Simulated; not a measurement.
Band structure of BaGaSnH

```
Ba Ga Sn H
1.0
     4.60934    0.00000    0.00000
    -2.30467    3.99181    0.00000
     0.00000    0.00000    5.39808
Ba Ga Sn H
1 1 1 1
Direct
  0.33333 0.66667 0.99985
  0.00000 0.00000 0.41329
  0.66667 0.33333 0.54075
  0.00000 0.00000 0.08981
```

Atom numbers follow the list: Ba1, Ga2, Sn3, H4.

The cell is the one relaxed in the Materials Project (mp-1018094), not relaxed further here; entries there can be hypothetical.

No spin–orbit coupling, which matters for the heavy atoms here.

Method: DFT, r2SCAN, all-electron LAPW, scalar-relativistic.

Sampling and basis: a Γ-centred 9×9×7 k mesh, Fermi–Dirac smearing of 0.05 eV, basis error target 1 meV/atom, no spin polarisation.

Points in fractions of the reciprocal vectors of this cell: Γ (0, 0, 0), M (0.5, 0, 0), K (0.333, 0.333, 0), A (0, 0, 0.5), L (0.5, 0, 0.5), H (0.333, 0.333, 0.5). The path joins them by straight lines in the order Γ–M–K–Γ–A–L–H–A–L; legs that retrace an earlier one aren't tabulated. Energies are in eV from the top of the valence band.

Q: Metal or insulator at this level of theory?

A: An insulator or semiconductor: gap 0.40 eV, direct at A (0, 0, 0.5) (so small a gap may close at points that the mesh and path miss).

Q: Tabulate bands 39 to 44, counted from the lowest band of the run, along the path.

A: 
```tsv
k (1/Å)	point	band 39	band 40	band 41	band 42	band 43	band 44
0.00	Γ	-1.24	-0.49	-0.49	0.72	3.26	3.26
0.20		-1.67	-0.87	-0.62	1.55	2.53	3.14
0.39		-2.55	-0.92	-0.89	1.31	2.66	2.90
0.59		-3.13	-1.19	-0.81	0.94	2.07	3.03
0.79	M	-3.32	-1.30	-0.76	0.79	1.85	2.97
0.90		-3.31	-1.67	-0.77	1.09	1.85	3.06
1.01		-3.26	-2.32	-0.80	1.17	2.24	3.35
1.13		-3.19	-2.83	-0.84	1.07	2.60	3.75
1.24	K	-3.14	-3.04	-0.85	1.02	2.77	3.67
1.47		-3.04	-2.57	-0.82	1.30	2.32	3.60
1.70		-2.63	-1.59	-0.86	1.99	2.24	2.76
1.92		-1.79	-0.88	-0.72	1.80	2.41	2.86
2.15	Γ	-1.24	-0.49	-0.49	0.72	3.26	3.26
2.30		-1.14	-0.43	-0.43	0.76	2.81	2.81
2.44		-0.87	-0.28	-0.28	0.80	2.23	2.23
2.59		-0.50	-0.10	-0.10	0.62	1.80	1.80
2.73	A	-0.24	0.00	0.00	0.40	1.63	1.63
2.93		-1.60	-0.56	-0.47	1.30	2.16	2.41
3.13		-3.02	-1.14	-1.02	1.54	2.81	3.02
3.32		-3.68	-1.59	-1.19	1.66	3.23	4.05
3.52	L	-3.78	-1.75	-1.18	1.72	3.36	3.91
3.63		-3.76	-1.88	-1.12	1.97	3.36	3.94
3.75		-3.72	-2.14	-1.01	2.56	3.33	4.01
3.86		-3.68	-2.34	-0.91	3.14	3.26	3.99
3.97	H	-3.66	-2.41	-0.86	3.07	3.66	3.77
4.20		-3.67	-2.17	-1.00	2.81	3.39	3.90
4.43		-3.27	-1.60	-0.95	1.97	2.98	3.39
4.66		-1.84	-0.79	-0.45	1.38	2.30	2.59
4.88	A	-0.24	0.00	0.00	0.40	1.63	1.63
```

Kohn–Sham gaps of semilocal functionals usually fall short of measured ones.

Time and hardware: the run behind this (4 atoms in its input) took 4.8 min on one thread (processor not recorded). The program was a development build.
